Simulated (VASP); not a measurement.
# Nb2AsC: core levels with PBEsol

Crystal: Nb2AsC.

```
CELL_PARAMETERS angstrom
3.35724 0.00000 0.00000
-1.67862 2.90746 0.00000
0.00000 0.00000 11.93196
ATOMIC_POSITIONS crystal
As 0.66667 0.33333 0.25000
As 0.33333 0.66667 0.75000
Nb 0.33333 0.66667 0.40533
Nb 0.66667 0.33333 0.90533
Nb 0.66667 0.33333 0.59467
Nb 0.33333 0.66667 0.09467
C 0.00000 0.00000 0.50000
C 0.00000 0.00000 0.00000
```

The cell comes from a database or a generator and needn't be the stable form of this composition.

* Program: VASP 6.6.1
* Task: core levels
* Functional: PBEsol
* Potentials or basis: VASP PAW PBE potentials, release 64 (As, Nb_sv, C)
* Cutoff: 520 eV
* k mesh: 16 × 16 × 4
* Occupations: methfessel-paxton, width 0.1 eV
* Spin: no spin polarisation
* Further INCAR settings: ALGO = Fast; EDIFF = 1e-06; NELECT = 71.0

| Item | Value |
| --- | --- |
| Largest force | 0.943 eV/Å |
| Band gap on the k mesh | none (metal or under the smearing width) |

Forces on the atoms (eV/Å):
```
As   0.000  0.000  0.000
As   0.000  0.000  0.000
Nb   0.000  0.000  0.943
Nb   0.000  0.000  0.585
Nb   0.000  0.000 -0.585
Nb   0.000  0.000 -0.943
C    0.000  0.000 -0.061
C    0.000  0.000  0.061
```

Levels at points of the mesh, in eV from the Fermi level:
```tsv
k point	band 33	band 34	band 35	band 36	band 37	band 38	band 39	band 40
(0.00, 0.00, 0.00)	-1.28	-1.28	-1.18	0.08	0.08	0.09	0.09	0.09
(0.50, 0.00, 0.00)	-2.96	-1.33	0.88	0.92	1.20	1.20	1.41	1.58
(0.00, 0.00, 0.50)	-1.37	-1.37	-0.83	-0.83	-0.45	-0.45	1.34	1.39
(0.50, 0.00, 0.50)	-3.06	-1.57	1.10	1.16	1.17	1.24	1.67	1.70
```

Core levels (eV, on the scale of the bands):
| atom | levels |
| --- | --- |
| 1 As | 1s -11729.6, 2s -1497.9, 2p -1314.9, 3s -192.0, 3p -135.0, 3d -41.2 |
| 2 As | 1s -11701.3, 2s -1469.9, 2p -1286.7, 3s -174.0, 3p -117.4, 3d -24.4 |
| 3 Nb | 1s -18791.7, 2s -2616.9, 2p -2335.0, 3s -425.3, 3p -333.2, 3d -182.7 |
| 4 Nb | 1s -18791.6, 2s -2616.8, 2p -2334.9, 3s -425.2, 3p -333.1, 3d -182.6 |
| 5 Nb | 1s -18791.6, 2s -2616.8, 2p -2334.9, 3s -425.2, 3p -333.1, 3d -182.6 |
| 6 Nb | 1s -18791.7, 2s -2616.9, 2p -2335.0, 3s -425.3, 3p -333.2, 3d -182.7 |

It took 8.4 min on 4 MPI ranks on Intel(R) Xeon(R) Platinum 8488C (Sapphire Rapids), with other jobs on the host, peak memory 0.55 GiB a rank.

Caveat: the cell is charged against a uniform background, so pressure and absolute levels hang on convention; the PAW data sets were made with another functional, which shifts forces and pressure a little.
